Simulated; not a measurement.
A plane-wave DFT run (scalar-relativistic PAW potentials unless the input names others): input and command.

```yaml
crystal:
  lattice:
    - [3.0223014193, 0.0, 0.0]
    - [-1.5111507097, 2.617389807, 0.0]
    - [0.0, 0.0, 4.0580471223]
  atoms:
    - { symbol: Ag, position: [0.0, 0.0, 0.0] }
    - { symbol: B, position: [0.3333333333, 0.6666666667, 0.5] }
    - { symbol: B, position: [0.6666666667, 0.3333333333, 0.5] }
basis:
  ecutwfc: "40 Ry/bohr"
kpoints:
  mp_grid: { grid: [18, 18, 10] }
hamiltonian:
  xc: lda
scf:
  occupations: { method: gaussian, width: 0.1 }
  max_iter: 50
output:
  forces: true
  eigenvalues: true
  stress: true
```

```bash
dft run input.yaml --threads 1 --pin off --max-ram 2560MiB --backend cpu --events-out ev --progress --plain --runs-dir out
```

Question: What is wrong with this input?

Answer: The program refuses it, because of a cutoff in the wrong unit (basis.ecutwfc: 420 → "40 Ry/bohr"). With the sound run's settings it is accepted.

Abridged log:
```
Error: YAML parse error: error: line 11 column 12: unknown unit factor `Ry/bohr`
  --> <input>:11:12
   |
 9 |     - { symbol: B, position: [0.6666666667, 0.3333333333, 0.5] }
10 | basis:
11 |   ecutwfc: "40 Ry/bohr"
   |            ^ unknown unit factor `Ry/bohr`
12 | kpoints:
13 |   mp_grid: { grid: [18, 18, 10] }
   |
```